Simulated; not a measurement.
# HgS: convergence with smearing width

HgS:

```
Hg S
1.0
     0.00000    2.79076    2.79076
     2.79076    0.00000    2.79076
     2.79076    2.79076    0.00000
Hg S
1 1
Cartesian
  0.0000 0.0000 0.0000
  2.7908 2.7908 2.7908
```

Measurements of this composition are mostly on another form, of space group No. 152.

* Program: an electronic-structure code
* Task: convergence study
* Functional: PBE
* Potentials or basis: built-in PAW
* Cutoff: 420 eV (not typed: the program's choice for these potentials)
* k mesh: 7 × 7 × 7
* Occupations: cold, width 0.3 eV
* Spin: spin-orbit coupling, no magnetisation

These are the settings of the first run; the series varies smearing width, with any setting tied to it.

Hardware: 2 threads of Intel(R) Xeon(R) Platinum 8488C (Sapphire Rapids), on a shared host.

Q: The values tried are 0.3 eV, 0.2 eV, 0.15 eV, 0.1 eV, 0.05 eV, 0.025 eV, 0.01 eV, 0.005 eV, loosest first. From which on does the energy stay within 1 meV/atom of the tightest run that finished?

A: From 0.1 eV on.

| smearing width | energy less the tightest run, at zero smearing (meV/atom) | pressure (GPa) | SCF cycles | CPU time (s) | peak memory (GiB) |
| --- | --- | --- | --- | --- | --- |
| 0.3 eV | -2.20 | -1.15 | 8 | 3 | 0.46 |
| 0.2 eV | -1.80 | -1.09 | 8 | 3 | 0.46 |
| 0.15 eV | -1.33 | -1.07 | 8 | 3 | 0.45 |
| 0.1 eV | -0.72 | -1.06 | 8 | 3 | 0.43 |
| 0.05 eV | -0.31 | -1.06 | 8 | 3.3 | 0.46 |
| 0.025 eV | -0.15 | -1.06 | 7 | 2.8 | 0.45 |
| 0.01 eV | -0.04 | -1.07 | 7 | 3.1 | 0.46 |
| 0.005 eV | 0.00 | -1.07 | 7 | 3.1 | 0.45 |

Against the tightest run, the pressure stays within 0.1 GPa from 0.3 eV on. Narrower smearing needs a denser k mesh, so at a fixed mesh the narrowest width isn't the most accurate. The tightest run that finished is the yardstick and may itself not be fully converged.
